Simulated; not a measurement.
YTe, DFT, PBE, PAW with the program's default frozen-core files, scalar-relativistic, run on 1 thread of Arm Neoverse V1 on a shared host.

The cell is COD entry 9008769, as deposited and not checked against the literature; nothing was relaxed.

Command: `dft run input.yaml --threads 1 --pin off --max-ram 2048MiB --backend cpu --events-out ev --progress --plain --runs-dir out`

```yaml
crystal:
  lattice:
    - [0.0, 3.0475, 3.0475]
    - [3.0475, 0.0, 3.0475]
    - [3.0475, 3.0475, 0.0]
  atoms:
    - { symbol: "Y", position: [0.0, 0.0, 0.0] }
    - { symbol: Te, position: [0.5, 0.5, 0.5] }
kpoints:
  mp_grid: { grid: [4, 4, 4] }
scf:
  occupations: { method: fermi_dirac, width: 0.05 }
hamiltonian:
  xc: pbe
  pseudopotentials: { kind: paw }
output:
  forces: true
  stress: true
  eigenvalues: true
  efg: { contact_densities: true }
```

**Question.** How large is the problem that the program sets up?

**Answer.** 8 irreducible k-points, 1067 plane waves at Γ, 18 bands.

**Question.** Estimate the wall time and the peak memory.

**Answer.** 3 s of wall time for 6 SCF iterations, with a peak of 0.35 GiB. Times on shared machines scatter by tens of per cent.

**Question.** And the same cell and mesh by all-electron LAPW, asked for forces, stress, eigenvalues, on the same hardware?

**Answer.** 4.1 s, peak memory 0.25 GiB.
